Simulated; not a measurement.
**AlN with Sr replacing Al — gradients and hyperfine constants around a point defect**

Defect: Sr replacing Al, neutral cell, 48 atoms; a supercell of AlN (wurtzite type, P6_3mc) built from a structure deposited in the COD, with the ions relaxed around the defect (PBE).

```cif
data_structure
_symmetry_space_group_name_H-M 'P 1'
_symmetry_Int_Tables_number 1
_cell_length_a 9.3390
_cell_length_b 6.2260
_cell_length_c 9.9620
_cell_angle_alpha 90.000
_cell_angle_beta 90.000
_cell_angle_gamma 120.000
_cell_volume 501.63
loop_
_atom_site_label
_atom_site_type_symbol
_atom_site_fract_x
_atom_site_fract_y
_atom_site_fract_z
_atom_site_occupancy
Sr1 Sr 0.12208 0.34285 0.99464 1
Al2 Al 0.11041 0.33289 0.49620 1
Al3 Al 0.10701 0.83126 0.00372 1
Al4 Al 0.10734 0.83048 0.49920 1
Al5 Al 0.45004 0.32883 0.00057 1
Al6 Al 0.44784 0.33483 0.49913 1
Al7 Al 0.45546 0.85310 0.99854 1
Al8 Al 0.44914 0.83824 0.49954 1
Al9 Al 0.77799 0.33231 0.99988 1
Al10 Al 0.77658 0.33499 0.50001 1
Al11 Al 0.76845 0.82503 0.99849 1
Al12 Al 0.77485 0.82777 0.50049 1
Al13 Al 0.22265 0.16510 0.26040 1
Al14 Al 0.22588 0.16080 0.73726 1
Al15 Al 0.22326 0.66939 0.25997 1
Al16 Al 0.22673 0.67962 0.73743 1
Al17 Al 0.55568 0.16687 0.24887 1
Al18 Al 0.55881 0.17084 0.75024 1
Al19 Al 0.55351 0.66542 0.24837 1
Al20 Al 0.55477 0.66543 0.74950 1
Al21 Al 0.88545 0.16279 0.25835 1
Al22 Al 0.88182 0.16040 0.74470 1
Al23 Al 0.88659 0.66517 0.24902 1
Al24 Al 0.88820 0.66587 0.74969 1
N25 N 0.11013 0.33257 0.22843 1
N26 N 0.11230 0.33478 0.69559 1
N27 N 0.11106 0.83336 0.19319 1
N28 N 0.10506 0.82897 0.68499 1
N29 N 0.44123 0.33044 0.19080 1
N30 N 0.44912 0.33618 0.68713 1
N31 N 0.44202 0.83253 0.18945 1
N32 N 0.45105 0.83980 0.68802 1
N33 N 0.77854 0.33198 0.19107 1
N34 N 0.77787 0.33749 0.68811 1
N35 N 0.77596 0.83257 0.18996 1
N36 N 0.77522 0.82605 0.68923 1
N37 N 0.22475 0.16402 0.44905 1
N38 N 0.24450 0.12955 0.92335 1
N39 N 0.22562 0.67382 0.44902 1
N40 N 0.24718 0.74171 0.92357 1
N41 N 0.55669 0.16810 0.43786 1
N42 N 0.56438 0.18000 0.94020 1
N43 N 0.55443 0.66558 0.43797 1
N44 N 0.54435 0.65556 0.94104 1
N45 N 0.88337 0.16140 0.44857 1
N46 N 0.85260 0.13565 0.92901 1
N47 N 0.88741 0.66589 0.43793 1
N48 N 0.88895 0.66747 0.94223 1
```

Atoms are numbered from 1 in the order listed; like atoms form one site, named after its first atom.

The defect sits at fractional position (0.1221, 0.3428, 0.9946).

Level of theory: DFT, PBE, plane waves and PAW, scalar-relativistic, collinear spin, 420 eV cutoff, Γ-centred 3×4×2 k-points, Fermi–Dirac smearing 0.01 eV. Start moments as typed (μB): 1 on each Sr, none on the rest.

Conventions: |V_zz| ≥ |V_yy| ≥ |V_xx|, η = (V_xx − V_yy)/V_zz, C_Q = eQV_zz/h.

Moments used: Q(87Sr) = 305.0 mb; Q(14N) = 20.44 mb; Q(27Al) = 146.6 mb.

A_iso = (2μ₀/3) g_e μB g_N μN ρ_s(0)/(2S h), the Fermi-contact part, from the all-electron spin density at the nucleus; none is given for heavy atoms that carry spin.

The last gradient column comes from a run on the pure host: its own cell of 4 atoms at the same lattice, PBE, 12×12×7 k-points, ions relaxed with PBE. Small differences can come from the two k-meshes. Its pressure is 4 GPa.

Question: List the sites by distance from the defect with their parameters.

Answer: The cell carries 1 unpaired electron (S = 1/2).

```csv
site,atoms alike,distance (Å),V_zz (10²¹ V/m²),η,C_Q (MHz),V_zz (η) in the pure host,m (μB),A_iso (MHz)
Sr,1,0.00,-4.42,0.36,-32.6,Al 0.48 (0.00),0.05,-47.1 (87Sr)
N38,1,2.26,3.64,0.23,1.80,-0.017 (0.00),0.32,21.2 (14N)
N40,1,2.27,3.55,0.11,1.76,-0.017 (0.00),0.32,21.1 (14N)
N46,1,2.28,-2.51,0.04,-1.24,-0.017 (0.00),0.02,0.6 (14N)
N25,1,2.33,-2.56,0.10,-1.27,-0.017 (0.00),0.01,0.2 (14N)
N26,1,2.98,0.43,0.34,0.211,-0.017 (0.00),0.01,0.9 (14N)
Al5,1,3.11,-1.26,0.45,-4.45,0.48 (0.00),0.00,-12.5 (27Al)
Al3,1,3.11,-2.12,0.64,-7.52,0.48 (0.00),0.00,-26.5 (27Al)
Al16,1,3.14,1.47,0.56,5.23,0.48 (0.00),0.00,-10.1 (27Al)
Al12,1,5.89,-0.27,0.71,-0.944,0.48 (0.00),0.00,0.0 (27Al)
N41,1,6.44,-0.23,0.72,-0.114,-0.017 (0.00),0.00,0.0 (14N)
```

The nearest sites are listed, then the nearest (where missing) and the farthest of each element: 11 of 48 sites, with |V_zz| up to 2.02 on the others.

Against the pure host, among the host's own atoms, the gradient tensor moves most on N38 at 2.26 Å, by 3.63 along its most changed direction (V_zz from -0.017 to 3.64); on N41, the farthest listed (6.44 Å), it moves by 0.23. On Al5, Al3 and Al12 the largest value lies along another axis than in the host, so the two V_zz can't be compared directly.

The impurity has 4 N at 2.26–2.33 Å; also 1 N at 2.98 Å.

The defect repeats with the cell of 48 atoms, so it feels its images. Al3, Al12 and N41 lie about as near to a second image as to the first, so V_zz and η there (zeros too) aren't those beside a lone defect. The centre was started off its lattice site, so that it could distort. Without spin–orbit coupling (the program notes it for Sr) the gradients can shift by some per cent, and by up to a factor of two as the program warns. With a gap of 0.8 eV on this mesh, small gradients can still move by 0.1 × 10²¹ V/m² or more as the k-mesh gets denser. The cell keeps the host's lattice, and with the defect in it the PBE pressure is 10 GPa. The run lost most of its start moments on Sr; a state with other moments may lie lower. Semilocal functionals spread defect spins too far and underestimate core polarisation.

The relaxation (8 steps) took 8.8 min of wall time (35 min of CPU time) and 2.9 GiB at its peak, on 4 threads of Arm Neoverse V1 (aarch64; 8 cores open to the job, memory cap 10.0 GiB, no GPU), a shared host with a load of 0.3 a core.
